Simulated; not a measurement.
input.yaml

```yaml
crystal:
  lattice:
    - [4.6278045028, 0.0, 0.0]
    - [-2.3139022514, 4.0077962631, 0.0]
    - [0.0, 0.0, 10.281150768]
  atoms:
    - { symbol: Hg, position: [0.3089662297, 0.3089662297, 0.0] }
    - { symbol: Hg, position: [0.0, 0.6910337703, 0.6666666667] }
    - { symbol: Hg, position: [0.6910337703, 0.0, 0.3333333333] }
    - { symbol: Te, position: [0.4889075372, 0.4889075372, 0.5] }
    - { symbol: Te, position: [0.0, 0.5110924628, 0.1666666667] }
    - { symbol: Te, position: [0.5110924628, 0.0, 0.8333333333] }
basis:
  ecutwfc: 500
kpoints:
  mp_grid: { grid: [6, 6, 4] }
hamiltonian:
  xc: r2scan
scf:
  occupations: { method: gaussian, width: 0.02 }
output:
  forces: true
  stress: true
  eigenvalues: true
relax:
  adjacent_minimum: "off"
  f_tol: 0.01
  max_steps: 30
  cell: { stress_tol: 0.1, fix: [volume] }
```

Run as
```bash
dft run input.yaml --threads 1 --pin off --max-ram 2560MiB --backend cpu --events-out ev --progress --plain --runs-dir out
```

All numbers below come from DFT r2SCAN, scalar-relativistic, plane waves, PAW.

From the run's log, abridged (final results; tables in files aren't shown):

```
SCF 6 converged in 3 iterations: F = -62468.923189 eV  dr2 = 1.93e-10
SCF converged after 3 iterations
Free energy (F): -62468.923189 eV
Harris-Foulkes:  -62468.923189 eV  (|F-HF|=1.25e-9)
Internal energy: -62468.923189 eV  (E = F + TS)
E sigma→0 (E₀):  -62468.923189 eV
Fermi energy:    9.664116 eV
--- Per-component energies (eV) ---
  E_band       = -2323.312319
  E_kinetic    = 2350.602499
  E_local      = -13233.101421  (includes V_loc(G=0)·N_el)
  E_nonlocal   = -708.464114
  E_hartree    = 6473.046124
  E_xc         = -968.670976
  E_vxc        = -1202.506999  (∫ρ·V_xc dr)
  E_paw        = -43974.214094  (= ΣΔE_a)
  E_vpaw       = -2556.620214  (= ΣTr[D̂ρ^β])
  E_aug_tail   = 0.001036  (compensation charges beyond the density's cutoff)
  E_vtau       = 80.683634  (kinetic-family band-sum trace: ∫τ·v_τ [+ j·A + Jᵃ·Aᵃ] dr)
  E_ewald      = -12408.530025
  E_core_change = 0.407783  (= ΣΔE_core)
  E_smearing   =  0.000000  (= −TS)
--- Forces (eV/Å), atoms counted from 1 ---
  atom   1  Hg     0.00076591     0.00132660     0.00000000
  atom   2  Hg     0.00076591    -0.00132660     0.00000000
  atom   3  Hg    -0.00153182     0.00000000     0.00000000
  atom   4  Te    -0.00021331    -0.00036947     0.00000000
  atom   5  Te    -0.00021331     0.00036947     0.00000000
  atom   6  Te     0.00042662     0.00000000     0.00000000
--- Stress (GPa, compression-positive) ---
        0.493635       0.000000       0.000000
        0.000000       0.493635       0.000000
        0.000000       0.000000       0.517294
  P = ⅓ Tr σ = 0.5015 GPa (5.015 kbar)
--- Band table (eV; the first three rows and the last of 24) ---
  k-point 0: bands = ["-107.9197", "-107.9197", "-107.9197", "-55.8454", "-55.8454", "-55.8453", "-55.7157", "-55.7156", "-55.7156", "-55.7080", "-55.7080", "-55.7079", "-28.2114", "-28.2114", "-28.2101", "-28.2038", "-28.2037", "-28.2037", "-28.1149", "-28.1149", "-28.1149", "-28.0690", "-28.0688", "-28.0688", "-28.0580", "-28.0580", "-28.0577", "-3.1111", "-2.1887", "-2.1887", "1.6464", "1.6464", "1.9159", "1.9378", "1.9378", "2.0741", "2.1770", "2.1777", "2.1777", "2.3431", "2.3431", "2.3765", "2.4077", "2.4077", "2.4309", "4.6317", "4.6317", "7.5095", "7.6192", "7.9677", "7.9677", "9.0302", "9.0564", "9.0564", "10.0778", "11.7638", "11.7638", "12.7291", "12.7291", "13.5502", "14.1864", " ...
  k-point 1: bands = ["-107.9197", "-107.9197", "-107.9197", "-55.8455", "-55.8454", "-55.8453", "-55.7157", "-55.7157", "-55.7156", "-55.7080", "-55.7080", "-55.7079", "-28.2116", "-28.2110", "-28.2102", "-28.2038", "-28.2037", "-28.2037", "-28.1149", "-28.1149", "-28.1149", "-28.0690", "-28.0689", "-28.0688", "-28.0580", "-28.0579", "-28.0577", "-3.0445", "-2.5501", "-1.8600", "1.4138", "1.7832", "1.8874", "1.9445", "2.0063", "2.0931", "2.1327", "2.1741", "2.1978", "2.3316", "2.3633", "2.3642", "2.3940", "2.4253", "2.4359", "4.2363", "5.2853", "6.9525", "7.8189", "7.9316", "7.9761", "8.9651", "9.0157", "9.1879", "10.3893", "11.4999", "11.8007", "12.3064", "13.4574", "13.5960", "13.9381", " ...
  k-point 2: bands = ["-107.9197", "-107.9197", "-107.9197", "-55.8455", "-55.8453", "-55.8453", "-55.7157", "-55.7157", "-55.7156", "-55.7081", "-55.7079", "-55.7079", "-28.2117", "-28.2106", "-28.2106", "-28.2038", "-28.2037", "-28.2037", "-28.1150", "-28.1149", "-28.1149", "-28.0689", "-28.0689", "-28.0688", "-28.0581", "-28.0578", "-28.0578", "-2.8506", "-2.8506", "-1.7176", "1.2920", "1.8383", "1.8383", "1.9638", "2.0838", "2.0838", "2.1034", "2.1843", "2.1843", "2.3428", "2.3428", "2.3718", "2.3899", "2.4368", "2.4368", "4.1083", "6.1122", "6.1122", "7.9138", "7.9243", "7.9243", "8.9694", "8.9694", "9.2504", "10.9947", "10.9947", "11.7508", "12.2088", "13.7017", "13.7017", "14.4372", " ...
  k-point 23: bands = ["-107.9197", "-107.9197", "-107.9197", "-55.8455", "-55.8454", "-55.8454", "-55.7157", "-55.7157", "-55.7157", "-55.7080", "-55.7080", "-55.7080", "-28.2123", "-28.2102", "-28.2102", "-28.2038", "-28.2038", "-28.2033", "-28.1146", "-28.1146", "-28.1146", "-28.0688", "-28.0687", "-28.0687", "-28.0581", "-28.0581", "-28.0571", "-2.2283", "-2.2283", "-1.9604", "1.4038", "2.0347", "2.0347", "2.0747", "2.1631", "2.1631", "2.1687", "2.2491", "2.2491", "2.4135", "2.4293", "2.4293", "2.4940", "2.5970", "2.5970", "4.1940", "4.5852", "4.5852", "6.4832", "6.4832", "6.8759", "6.8759", "7.1658", "8.3575", "11.2074", "11.7075", "11.7075", "13.5500", "13.6464", "13.6464", "15.2063",  ...
--- Relaxed structure (5 steps of the walk, 5 accepted, 1 SCFs on fresh bases) ---
  F+E_penalty+E_count = -62468.92318903 eV   max|allowed force component| = 1.532e-3 eV/Å   (the final SCF, on the basis selected at the relaxed cell)
  cell:  # Å, volume = 190.6876 Å³
    - [4.61719126, 0.0, 0.0]
    - [-2.30859563, 3.99860492, 0.0]
    - [0.0, 0.0, 10.32847033]
  atoms:
    - { symbol: Hg, position: [0.32294432, 0.32294432, 0.0] }
    - { symbol: Hg, position: [0.0, 0.67705567, 0.66666666] }
    - { symbol: Hg, position: [0.67705567, 0.0, 0.33333333] }
    - { symbol: Te, position: [0.47948519, 0.47948519, 0.49999999] }
    - { symbol: Te, position: [0.0, 0.52051480, 0.16666666] }
    - { symbol: Te, position: [0.52051480, 0.0, 0.83333333] }
```

The relaxation met its thresholds.

The run took 2.3 min on 1 thread of Intel(R) Xeon(R) 6975P-C (Granite Rapids) (shared host), peak memory 0.98 GiB.

Spin–orbit coupling is left out, which can shift energies with elements as heavy as these.